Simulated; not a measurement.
TiP:

```
Ti P
1.0
     4.23391    0.00000    0.00000
    -2.11696    3.66667    0.00000
     0.00000    0.00000    4.87092
Ti P
2 2
Cartesian
  0.0000 2.4444 1.2177
  2.1170 1.2222 3.6532
  2.1170 1.2222 1.2177
  0.0000 2.4444 3.6532
```

The cell comes from a database or a generator and needn't be the stable form of this composition.

| Property | Result |
| --- | --- |
| Program | unnamed code |
| Task | single point |
| Functional | PBE |
| Potentials or basis | built-in PAW |
| Cutoff | 420 eV (not typed: the program's choice for these potentials) |
| k mesh | 7 × 7 × 6 |
| Occupations | fermi-dirac, width 0.05 eV |
| Spin | no spin polarisation |

On this cell: pressure 0.0 GPa; largest force under 0.003 eV/Å; band gap on the k mesh none (metal or under the smearing width).

The same run follows on a disturbed copy (atoms moved at random, drawn with an rms of 0.05 Å):

```xyz
4
Lattice="4.2339 0.0000 0.0000 -2.1170 3.6667 0.0000 0.0000 0.0000 4.8709" Properties=species:S:1:pos:R:3 pbc="T T T"
Ti    0.0050    2.4562    1.1439
Ti    2.1099    1.2188    3.6399
P     2.1202    1.2608    1.2327
P    -0.0397    2.4430    3.6649
```

What changes?

The energy (extrapolated to zero smearing) moves by +15.9 meV/atom; pressure 0.4 GPa; largest force 1.083 eV/Å; band gap on the k mesh none (metal or under the smearing width).

Forces in eV/Å, atoms in the order of the input:
```
Ti  -0.086  0.155  1.069
Ti  -0.214  0.077  0.494
P   -0.036 -0.280 -0.543
P    0.336  0.048 -1.020
```

Stress tensor (GPa, compression positive):
```
 0.82  0.77  0.06
 0.77 -0.47 -0.09
 0.06 -0.09  0.82
```

Time and hardware: of two timed runs behind this (PBE single point; inputs of 4 atoms), the shorter took 1.6 s of wall time and the longer 9 s, on 2 threads of Intel Xeon Platinum 8259CL (Skylake/Cascade Lake). Launch command: `dft run input.yaml --threads 2 --pin off --max-ram 5120MiB --backend cpu --events-out ev --progress --plain --runs-dir out`. The hosts were shared, and the program was a development build.
